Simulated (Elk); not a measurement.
Co L3-edge absorption of HfCo

```
Hf Co
1.0
     3.16400    0.00000    0.00000
     0.00000    3.16400    0.00000
     0.00000    0.00000    3.16400
Hf Co
1 1
Direct
  0.50000 0.50000 0.50000
  0.00000 0.00000 0.00000
```

Atom numbers follow the list: Hf1, Co2.

The geometry is COD entry 1525530, unchecked; take it as a test cell.

Runs of this kind can end on a higher state of the open shell or of the magnetic order, so this needn't be the ground state of the method.

Method: DFT, PBE, all-electron APW+lo, Dirac cores, scalar-relativistic bands with second-variational spin-orbit coupling in Elk 11.2.3 with local patches.

Numerical set-up: a Γ-centred 9×9×9 k mesh, Fermi–Dirac smearing of 0.272 eV, R·Kmax = 8 on the mean sphere radius, lmax = 10, spin-polarised from start moments Co2 up, magnetisation along z, ending with a spin moment of 0.16 μB in the cell; no run of a second program bears this one out, and levels, gaps and moments can depend on Elk's basis and start; Elk's second-variational spin–orbit coupling lacks p1/2 local orbitals, so p splittings of heavy atoms come out low, by 10 to 20 %.

The Co 2p shell is put among the bands by a local orbital, and Im ε is summed over dipole transitions between independent particles: no core hole and no many-body shifts, Lorentzian width 0.27 eV, then smoothed by a Gaussian of σ = 0.45 eV. The mean is that of the xx, yy and zz components. Energies count from the threshold (the core level to the lowest empty state), 757 eV on the Kohn–Sham scale; measured edges lie higher. Transitions from the deeper spin–orbit partner start 14.7 eV higher and lie outside the range shown. Heights depend on the basis, and the smearing of the occupations adds weight just under the threshold. Peak positions grow less certain, by 1 to 2 eV, past some 12 eV over an onset, and fine ripples come from the finite k mesh.

Intensity scaled to 100 at the maximum of the mean:

```json
{"E − threshold (eV)": "-1.4", "mean": "10"}
{"E − threshold (eV)": "-0.7", "mean": "28"}
{"E − threshold (eV)": "0.0", "mean": "69"}
{"E − threshold (eV)": "0.7", "mean": "99"}
{"E − threshold (eV)": "1.4", "mean": "84"}
{"E − threshold (eV)": "2.1", "mean": "51"}
{"E − threshold (eV)": "2.8", "mean": "36"}
{"E − threshold (eV)": "3.5", "mean": "37"}
{"E − threshold (eV)": "4.2", "mean": "43"}
{"E − threshold (eV)": "4.9", "mean": "31"}
{"E − threshold (eV)": "5.6", "mean": "17"}
{"E − threshold (eV)": "6.3", "mean": "10"}
{"E − threshold (eV)": "7.0", "mean": "8"}
{"E − threshold (eV)": "7.7", "mean": "8"}
{"E − threshold (eV)": "8.4", "mean": "8"}
{"E − threshold (eV)": "9.1", "mean": "11"}
{"E − threshold (eV)": "9.8", "mean": "14"}
{"E − threshold (eV)": "10.5", "mean": "12"}
{"E − threshold (eV)": "11.2", "mean": "13"}
{"E − threshold (eV)": "11.9", "mean": "17"}
{"E − threshold (eV)": "12.6", "mean": "22"}
{"E − threshold (eV)": "13.3", "mean": "22"}
```

Q: List the distinct peaks of the mean spectrum (prominence of 5 units or more within this range), on the full energy grid.

A: 0.9 eV (100), 4.2 eV (43).

Run time: the Elk run behind this (2 atoms in its input) took 21 min of wall time on one thread (processor not recorded).
